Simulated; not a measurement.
**Al3BC: stable or not**

It was relaxed at this level from a Materials Project cell.

These are results of DFT PBE, scalar-relativistic, plane waves, PAW, not measurements. The final run on the 10-atom cell used 420 eV, a Γ-centred 12×12×4 mesh, 0.02 eV smearing and no spin polarisation.

```
Al B C
1.0
     3.50064    0.00000    0.00000
    -1.75032    3.03165    0.00000
     0.00000    0.00000   11.56314
Al B C
6 2 2
Direct
  0.66667 0.33333 0.92432
  0.33333 0.66667 0.07568
  0.33333 0.66667 0.42432
  0.66667 0.33333 0.57568
  0.00000 0.00000 0.75000
  0.00000 0.00000 0.25000
  0.00000 0.00000 0.00000
  0.00000 0.00000 0.50000
  0.33333 0.66667 0.25000
  0.66667 0.33333 0.75000
```

Formation energies are uncorrected and refer to the elements' standard structures at the same level.

**Question.** These tests were run: energy against the elements; phonons on a 2×2×1 q mesh. What do they show?

**Answer.**

| test | result |
| --- | --- |
| energy against the elements | −0.096 eV/atom |
| phonons on a 2×2×1 q mesh | imaginary modes down to 124i cm⁻¹ |

It fails one test: phonons on a 2×2×1 q mesh. So it isn't even a local minimum.

The reference form of C is held partly by dispersion forces, which this level lacks. The run for the phonons used a 12×12×4 k mesh.

Wall times, where recorded: PBE single point (10 atoms), 2.6 s; PBE cell relaxation (10 atoms), 60 s; PBE phonon run, 24 min. They ran on one thread of Arm Neoverse V2. Launch command: `dft run input.yaml --threads 1 --pin off --max-ram 2560MiB --backend cpu --events-out ev --progress --plain --runs-dir out`. Each time covers all that its run computed. The hosts were shared, and the program was a development build.
